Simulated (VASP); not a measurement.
A run of VASP 6.6.1 is set up as follows.

The input run.py:

```python
from ase.calculators.vasp import Vasp
from ase.dft.bandgap import bandgap
from ase.io import read

atoms = read('NiH.xyz')
atoms.set_initial_magnetic_moments([1.0, 0.0])
calc = Vasp(
    directory='calc',
    xc='pbe',
    pp='PBE',
    setups='recommended',
    prec='Accurate',
    encut=520,
    ediff=1e-07,
    ismear=0,
    sigma=0.1,
    lreal=False,
    lasph=True,
    nelm=150,
    algo='Normal',
    isif=2,
    lwave=False,
    lcharg=False,
    ispin=2,
    lorbit=11,
    lmaxmix=4,
    kpts=[12, 12, 12],
    gamma=True,
    nbands=16,
)
atoms.calc = calc

print('energy (eV):', atoms.get_potential_energy())
print('free energy (eV):', atoms.get_potential_energy(force_consistent=True))
print('forces (eV/A):')
print(atoms.get_forces())
print('stress (eV/A^3, Voigt):', atoms.get_stress())
print('Fermi level (eV):', calc.get_fermi_level())
print('moment (muB):', atoms.get_magnetic_moment())
print('site moments (muB):', atoms.get_magnetic_moments())
gap, top, bottom = bandgap(calc)
print('band gap (eV):', gap, 'from (spin, k, band)', top, 'to', bottom)
```

File NiH.xyz:

```xyz
2
Lattice="0.0000000000 1.8386712457 1.8386712457 1.8386712457 0.0000000000 1.8386712457 1.8386712457 1.8386712457 0.0000000000" Properties=species:S:1:pos:R:3 pbc="T T T"
Ni     0.0000000000      0.0000000000      0.0000000000
H      1.8386712457      1.8386712457      1.8386712457
```

Potentials or basis: VASP PAW PBE potentials, release 64 (Ni, H).

Launch:

```bash
$ python run.py
```

Problem. What does it give for the pressure?

Solution. 7.8 GPa.

Problem. Estimate the band gap on the k mesh.

Solution. None (metal or under the smearing width).

The PBE single point behind this (2 atoms in its input) needed 35 s on one MPI rank of Intel Xeon Platinum 8488C (Sapphire Rapids). The host was shared with other jobs, which can slow a run.
